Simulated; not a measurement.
## Field gradients along an isostructural series (Pa-3)

All values are calculated (DFT, r2SCAN, plane waves and PAW, scalar-relativistic, 500 eV cutoff), not measured. The cells come from the Materials Project (computed, not necessarily observed phases), with the atoms as given. Calculated pressures reach 5 GPa in size and forces 0.3 eV/Å in them. Spin–orbit coupling is left out, which moves gradients at and beside heavy atoms (Hf) by some per cent and at some sites by far more. All compounds take space group Pa-3 with the same Wyckoff sites and nearly the same cell shape, and differ in the element M (Ti, Sn, Hf). Sites are named by their Wyckoff letter. V_zz in 10²¹ V/m².

```
 M  compound  source  cell edges (Å)                      first shell of O on d  O on d: V_zz (η)  P on c: V_zz (η)  O on b: V_zz (η)
Ti    TiP2O7      MP           8.133  1 P at 1.50 Å, 1 Ti at 1.93 Å, angle 167°       9.91 (0.04)       5.29 (0.00)      15.83 (0.00)
Sn    SnP2O7      MP           8.350  1 P at 1.52 Å, 1 Sn at 2.03 Å, angle 162°                 ?                 ?                 ?
Hf    HfP2O7      MP           8.388  1 P at 1.50 Å, 1 Hf at 2.04 Å, angle 170°       9.62 (0.05)       5.50 (0.00)      15.93 (0.00)
```

(1) Estimate the values withheld for SnP2O7.

## Answers

(1) O on d: 13.32 (0.07); P on c: 4.91 (0.00); O on b: 16.85 (0.00).

Cost: 3 timed runs behind this (inputs of 40 atoms) took 42 s to 2.1 min of wall time each, on one thread of Arm Neoverse V1 or Intel Xeon 6975P-C (Granite Rapids). Launch command: `dft run input.yaml --threads 1 --pin off --max-ram 2560MiB --backend cpu --events-out ev --progress --plain --runs-dir out`. The hosts were shared, so the times are rough. The program was a development build.
